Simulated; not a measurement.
Could TiCo2 exist in this structure?

Plane-wave DFT with scalar-relativistic PAW potentials. The crystal relaxes under PBE to Fd-3m with a = 6.657 Å, 12.29 Å³/atom. Collinear spin; the largest site moment is 0.69 μB.

```cif
data_structure
_symmetry_space_group_name_H-M 'P 1'
_symmetry_Int_Tables_number 1
_cell_length_a 4.7075
_cell_length_b 4.7075
_cell_length_c 4.7075
_cell_angle_alpha 60.000
_cell_angle_beta 60.000
_cell_angle_gamma 60.000
_cell_volume 73.76
loop_
_atom_site_label
_atom_site_type_symbol
_atom_site_fract_x
_atom_site_fract_y
_atom_site_fract_z
_atom_site_occupancy
Ti1 Ti 0.50000 0.50000 0.50000 1
Ti2 Ti 0.75000 0.75000 0.75000 1
Co1 Co 0.12500 0.12500 0.12500 1
Co2 Co 0.62500 0.12500 0.12500 1
Co3 Co 0.12500 0.12500 0.62500 1
Co4 Co 0.12500 0.62500 0.12500 1
```

**Question.** Test it against the elements, against displacements at the zone centre and against strain.

**Answer.**
- Energy over the elements: -0.310 eV/atom (PBE, standard states in the same functional, gases uncorrected)
- Optical modes at Γ: all 15 real, 38 to 371 cm⁻¹ (PBE, no gap at this level, so no LO-TO term)
- Least eigenvalue of the elastic tensor: 141 GPa (LDA, smearing 0.15 eV on a cell relaxed with it; where the run has no gap this value hangs on mesh and smearing)

It passes all three tests. So it is a local minimum against everything tried and bound against the elements. Modes at other wave vectors, other structures and decomposition into other compounds weren't tested here. The modes and the tensor belong to cells relaxed at their own level (11.42 Å³/atom for the tensor), not to the cell shown; modes and shear constants soften as a cell grows, so the larger cell shown may fail a test that the smaller one passes.

Cost: 7 timed runs behind this took 5.6 s to 15 min of wall time each (median 45 s), on 1 to 4 threads of various AMD EPYC, Arm Neoverse and Intel Xeon processors (where recorded). For example: LDA elastic-constant run (6 atoms), 2.4 min on 2 threads; PBE cell relaxation (6 atoms), 2.7 min on one thread; PBE phonon run, 15 min on 2 threads. The times give a sense of scale, and aren't a controlled comparison. Some hosts were shared, and the program was a development build.
